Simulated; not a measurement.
The system is Nb.

```
Nb
1.0
     0.00000    2.11500    2.11500
     2.11500    0.00000    2.11500
     2.11500    2.11500    0.00000
Nb
1
Direct
  0.00000 0.00000 0.00000
```

This isn't the form of Nb at room conditions, which is bcc.

Base run:

- Program: an electronic-structure code
- Functional: PBEsol
- Potentials or basis: all-electron LAPW, inner shells corrected to Dirac's equation
- Cutoff: 200 eV
- Density cutoff: 801 eV
- Basis error allowed: 0.001 eV/atom
- k mesh: 11 × 11 × 11
- Occupations: fermi-dirac, width 0.05 eV
- Spin: no spin polarisation

Its results: pressure -7.4 GPa.

Problem. After a change of settings the same cell gave: pressure -6.4 GPa. Which change was it?
A. potentials or basis from all-electron LAPW, inner shells corrected to Dirac's equation to all-electron LAPW, scalar-relativistic; dispersion from none to D4
B. functional from PBEsol to LDA; potentials or basis from all-electron LAPW, inner shells corrected to Dirac's equation to all-electron LAPW, scalar-relativistic
C. potentials or basis from all-electron LAPW, inner shells corrected to Dirac's equation to all-electron LAPW, scalar-relativistic; k mesh from 11 × 11 × 11 to 8 × 8 × 8
D. potentials or basis from all-electron LAPW, inner shells corrected to Dirac's equation to all-electron LAPW, non-relativistic

Solution. D.

Caveats: relativity is left out, which matters for the heavier elements (some runs).

Not every run made on this cell is shown here.

Timing: 8 timed runs behind this took 2.9 to 5.2 s of wall time each (median 4.5 s), on one thread of AMD EPYC 7R13 (Zen 3) or Arm Neoverse V2. Among them: LDA band structure, 4.2 s; PBEsol band structure (5 runs), 3.7 to 5.2 s each. This isn't a like-for-like benchmark. The hosts were shared with other jobs. The program was a development build.
